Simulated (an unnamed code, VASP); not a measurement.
**TaS2: VASP beside the unnamed code**

```
Ta S
1.0
     3.35000    0.00000    0.00000
    -1.67500    2.90119    0.00000
     0.00000    0.00000    5.86000
Ta S
1 2
Direct
  0.00000 0.00000 0.00000
  0.66667 0.33333 0.75000
  0.33333 0.66667 0.25000
```

Alike in both runs: task band structure; functional PBEsol; k mesh 7 × 7 × 4; occupations fermi-dirac, width 0.05 eV; spin-orbit coupling, no magnetisation.

|  | VASP | unnamed code |
| --- | --- | --- |
| version | VASP 6.6.1 | unnamed code |
| potentials or method | VASP PAW PBE potentials, release 64 (Ta_pv, S) | unnamed-code PAW |
| plane-wave cutoff (eV) | 520 | 420 |
| valence electrons in the cell | 23 | 25 |

The unnamed code gave:

| Quantity | Value |
| --- | --- |
| gap on the k mesh at the Fermi level (eV) | none |
| pressure (GPa) | 4.3 |
| largest component of the traceless stress (GPa) | 3.16 |
| rms of the force components (eV/Å) | 0.452 |

Q: Estimate VASP's values.

A: gap on the k mesh at the Fermi level (eV): none; pressure (GPa): 4.6; largest component of the traceless stress (GPa): 3.15; rms of the force components (eV/Å): 0.473.

Atom by atom the forces differ by 0.021 eV/Å (rms over components). A gap of «none» marks a metal or a gap that the smearing closes. The two sets of potentials don't hold the same shells in valence.

Caveats: this functional lacks dispersion, which binds the layers, so the pressure and a relaxed spacing across them are unreliable; the PAW data sets were made with another functional, which shifts forces and pressure a little (VASP); the PAW data sets come from PBE, with cores solved anew for the run's functional, which leaves a small shift of forces and pressure (unnamed code).

Run times:

- unnamed code: 34 s of wall time on 2 threads of an Intel Xeon at 2.7 GHz, started by `dft run input.yaml --threads 2 --pin off --max-ram 5632MiB --backend cpu --events-out ev --progress --plain --runs-dir out`.

Each run was timed once on a host shared with other jobs, which can slow it. A time includes anything else that the run computed. The unnamed code was a development build. These times show the scale of the cost.
